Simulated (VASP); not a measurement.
Wanted: the native input for a VASP 6.6.1 run.

```yaml
Task: relaxation of cell and atoms
Functional: PBE
Dispersion: D3
Potentials_or_basis: VASP PAW PBE potentials, release 64 (Sc_sv, F)
Cutoff: 600 eV
k_mesh: 7 × 7 × 7
Occupations: fermi-dirac, width 0.05 eV
Spin: no spin polarisation
Further_INCAR_settings: ALGO = Normal; EDIFF = 1e-06; IBRION = 2; EDIFFG = -0.01; NSW = 60; ISIF = 3
```

The structure of ScF3 lies in POSCAR:

```
ScF3
1.0
    4.0124500000      0.0000000000      0.0000000000
    0.0000000000      4.0124500000      0.0000000000
    0.0000000000      0.0000000000      4.0124500000
Sc F
1 3
Direct
    0.0000000000      0.0000000000      0.0000000000
    0.0000000000      0.0000000000      0.5000000000
    0.0000000000      0.5000000000      0.0000000000
    0.5000000000      0.0000000000      0.0000000000
```

These files were run (other wordings do the same):

INCAR

```
SYSTEM = ScF3
PREC = Accurate
ENCUT = 600
EDIFF = 1E-6
ISMEAR = -1
SIGMA = 0.05
LREAL = .False.
LASPH = .True.
NELM = 100
ALGO = Normal
ISIF = 3
LWAVE = .False.
LCHARG = .False.
GGA = PE
IVDW = 11
IBRION = 2
NSW = 60
EDIFFG = -0.01
```

KPOINTS

```
regular mesh
0
Gamma
  7 7 7
  0 0 0
```

Potentials or basis: VASP PAW PBE potentials, release 64 (Sc_sv, F).

Command:

```console
$ cat potpaw_PBE.64/Sc_sv/POTCAR potpaw_PBE.64/F/POTCAR > POTCAR
$ mpirun -np 1 vasp_std > vasp.out
```

It gave:

* Relaxed volume: 16.70 Å³/atom
* Relaxed cell: a = 4.058 Å, b = 4.058 Å, c = 4.058 Å, α = 90.00°, β = 90.00°, γ = 90.00°
* Space group after relaxing (to 0.05 Å): Pm-3m (No. 221)
* Energy gained by relaxing: 5.5 meV/atom
* Ionic steps: 3
* Pressure after relaxing: 0.0 GPa
* Band gap on the k mesh: 6.17 eV, indirect (least direct gap 6.65 eV)
* Dispersion energy per atom: -0.078 eV

Caveat: an odd mesh through Γ misses points on the zone boundary, where band edges often lie.

It took 62 s on 1 thread of Intel(R) Xeon(R) Platinum 8488C (Sapphire Rapids), with other jobs on the host, peak memory 0.2 GiB.
